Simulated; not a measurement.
**Calculated ¹⁷O NMR of the central transition for LaYO3**

Cell: a computed structure from the Materials Project (it need not be an observed phase), atoms as given.

```cif
data_LaYO3
_symmetry_space_group_name_H-M 'Pnma'
_symmetry_Int_Tables_number 62
_cell_length_a 6.1236
_cell_length_b 8.6109
_cell_length_c 5.9159
_cell_angle_alpha 90.000
_cell_angle_beta 90.000
_cell_angle_gamma 90.000
loop_
_atom_site_label
_atom_site_type_symbol
_atom_site_symmetry_multiplicity
_atom_site_Wyckoff_symbol
_atom_site_fract_x
_atom_site_fract_y
_atom_site_fract_z
La La 4 c 0.4523 0.2500 0.9841
Y Y 4 a 0.0000 0.0000 0.0000
O9 O 8 d 0.1930 0.0709 0.6911
O17 O 4 c 0.0627 0.2500 0.1327
```

One atom of each set is listed.

Level of theory: DFT, r2SCAN, plane waves and PAW, scalar-relativistic, 500 eV cutoff, Γ-centred 4×3×4 k-points, Fermi–Dirac smearing 0.02 eV.

¹⁷O has I = 5/2 and Q = -25.58 mb (Pyykkö 2018); at 23.5 T its Larmor frequency is ν₀ = 135.7 MHz. Only the quadrupole interaction is simulated: positions count from each site's isotropic chemical shift, and J coupling is left out, as are shift anisotropy and dipolar coupling, which fast spinning averages.

Question: What does the ¹⁷O spectrum (fast magic-angle spinning) show for each site?

Answer: 

| site | first shell | C_Q (MHz) | η | P_Q (MHz) | δ_QIS (ppm) | breadth (kHz) |
| --- | --- | --- | --- | --- | --- | --- |
| O9 | 2 Y at 2.26–2.28 Å, 1 La at 2.37 Å; also 2 La at 2.81–3.15 Å | -1.54 | 0.16 | 1.55 | -0.782 | 0.238 |
| O17 | 2 Y at 2.32 Å, 2 La at 2.37–2.54 Å | -0.266 | 0.65 | 0.284 | -0.0263 | 0.00824 |

δ_QIS = −(ν_Q²/30ν₀²)[I(I+1) − 3/4](1 + η²/3) × 10⁶ ppm with ν_Q = 3|C_Q|/[2I(2I−1)]; it falls as 1/B₀² in ppm, and the breadth as 1/B₀ in kHz.

At O9 V_zz stands upright on the plane through its three neighbours (within 8°).

Without spin–orbit coupling (the program notes it for La and Y) the gradients can shift by some per cent, and by up to a factor of two, as the program warns.

Run time: the run behind this (20 atoms in its input) took 1.8 min of wall time on one thread of Intel Xeon Platinum 8488C (Sapphire Rapids). Launch command: `dft run input.yaml --threads 1 --pin off --max-ram 2560MiB --backend cpu --events-out ev --progress --plain --runs-dir out`. The host was shared, so the time is rough. The program was a development build.
